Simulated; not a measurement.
The system is RbAu.

```
CELL_PARAMETERS angstrom
4.09800 0.00000 0.00000
0.00000 4.09800 0.00000
0.00000 0.00000 4.09800
ATOMIC_POSITIONS crystal
Au 0.00000 0.00000 0.00000
Rb 0.50000 0.50000 0.50000
```

```yaml
Program: an electronic-structure code
Task: relaxation of cell and atoms
Functional: RPBE
Potentials_or_basis: built-in PAW
Cutoff: "420 eV (not typed: the program's choice for these potentials)"
k_mesh: 7 × 7 × 7
Occupations: fermi-dirac, width 0.05 eV
Spin: no spin polarisation
```

At the start: volume 34.41 Å³/atom.

Task: How do energy, volume and symmetry change on relaxing?

Result: It ends after 6 steps and the volume is 42.40 Å³/atom (+23.2 %); space group Pm-3m (No. 221, to 0.05 Å).

Step by step:
```
step  energy change (eV)  largest force (eV/Å)  volume (Å³)
   1              0.0000                0.0000        68.82
   2             -0.0655                0.0000        73.75
   3             -0.1102                0.0000        81.65
   4             -0.1129                0.0000        85.52
   5             -0.1132                0.0000        84.79
   6             -0.1145                0.0000        84.79
```

Final structure:
```xyz
2
Lattice="4.3933 0.0000 0.0000 0.0000 4.3933 0.0000 0.0000 0.0000 4.3933" Properties=species:S:1:pos:R:3 pbc="T T T"
Au    0.0000    0.0000    0.0000
Rb    2.1966    2.1966    2.1966
```

Caveat: the volume moved by over 15 %; the plane-wave basis is chosen anew once the cell has moved, so the energies of steps on either side of that aren't comparable; the PAW data sets come from PBE, with cores solved anew for the run's functional, which leaves a small shift of forces and pressure.

Time and hardware: the RPBE cell relaxation behind this (2 atoms in its input) needed 4.8 s of wall time on 2 threads of Arm Neoverse V2, with a peak memory of 0.33 GiB. Launch command: `dft run input.yaml --threads 2 --pin off --max-ram 5632MiB --backend cpu --events-out ev --progress --plain --runs-dir out`. The host was shared, so the time is rough. The program was a development build.
